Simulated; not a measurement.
# ¹⁴N nuclear quadrupole resonance in SrAl2SiN2O3

Cell: a computed structure from the Materials Project (it need not be an observed phase).

```cif
data_SrAl2SiN2O3
_symmetry_space_group_name_H-M 'P2_12_12_1'
_symmetry_Int_Tables_number 19
_cell_length_a 4.9796
_cell_length_b 8.1287
_cell_length_c 11.4330
_cell_angle_alpha 90.000
_cell_angle_beta 90.000
_cell_angle_gamma 90.000
loop_
_atom_site_label
_atom_site_type_symbol
_atom_site_symmetry_multiplicity
_atom_site_Wyckoff_symbol
_atom_site_fract_x
_atom_site_fract_y
_atom_site_fract_z
Sr Sr 4 a 0.5112 0.0407 0.1624
Al5 Al 4 a 0.4996 0.6637 0.6613
Al7 Al 4 a 0.9889 0.5283 0.5428
Si Si 4 a 0.9942 0.7017 0.0746
N17 N 4 a 0.2942 0.1574 0.5067
N19 N 4 a 0.3355 0.4818 0.5936
O25 O 4 a 0.6487 0.3689 0.1679
O28 O 4 a 0.1254 0.2913 0.3038
O30 O 4 a 0.0439 0.1522 0.0833
```

One atom of each set is listed.

Level of theory: DFT, PBE, plane waves and PAW, scalar-relativistic, 420 eV cutoff, Γ-centred 5×3×2 k-points, Fermi–Dirac smearing 0.02 eV.

¹⁴N: I = 1, Q = 20.44 mb (year-2017 value). Static lattice, zero field.

(1) Predict the zero-field ¹⁴N lines of each site.

Results:

(1) For I = 1 the lines are ν± = (3/4)|C_Q|(1 ± η/3) and ν₀ = |C_Q|η/2.

```
site  atoms  V_zz (10²¹ V/m²)  C_Q (MHz)     η  line frequencies (MHz)
 N17      4             -2.59      -1.28  0.99      0.637, 0.642, 1.28
 N19      4              1.57      0.776  0.90     0.350, 0.407, 0.757
```

The run took 2.4 min of wall time (2.4 min of CPU time) and 1.1 GiB at its peak, on 1 thread of Arm Neoverse V2 (aarch64; 32 cores open to the job, memory cap 2.5 GiB, no GPU), a shared host with a load of 0.8 a core.
